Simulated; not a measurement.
AgI:

```
I Ag
1.0
     0.00000    3.08450    3.08450
     3.08450    0.00000    3.08450
     3.08450    3.08450    0.00000
I Ag
1 1
Direct
  0.50000 0.50000 0.50000
  0.00000 0.00000 0.00000
```

Measurements of this composition are mostly on another form, of space group No. 229.

Base run:

```yaml
Program: an electronic-structure code
Functional: PBEsol
Potentials_or_basis: all-electron LAPW, scalar-relativistic
Cutoff: 196 eV (chosen from the basis error)
Basis_error_allowed: 0.001 eV/atom
k_mesh: 8 × 8 × 8
Occupations: fermi-dirac, width 0.05 eV
Spin: no spin polarisation
Hubbard_terms: Ag d U = 8 eV
```

Its results: band gap on the k mesh 1.28 eV, indirect (least direct gap 2.17 eV); pressure -2.3 GPa.

Problem. The run is repeated on the same cell with these changes: hubbard terms from Ag d U = 8 eV to Ag d U = 4 eV. What comes out?

Solution. Band gap on the k mesh 1.04 eV, indirect (least direct gap 2.15 eV); pressure -2.7 GPa.

Caveats: U is the effective U less J, on atomic orbitals that reach past the spheres; spin-orbit coupling is left out, which moves the levels of the heavy elements.

A k mesh can miss the band edges.

Timing: two timed runs behind this (inputs of 2 atoms) took 12 s of wall time each, on one thread of Arm Neoverse V1. Launch command: `dft run input.yaml --threads 1 --pin off --max-ram 3072MiB --backend cpu --events-out ev --progress --plain --runs-dir out`. The hosts were shared, and the program was a development build.
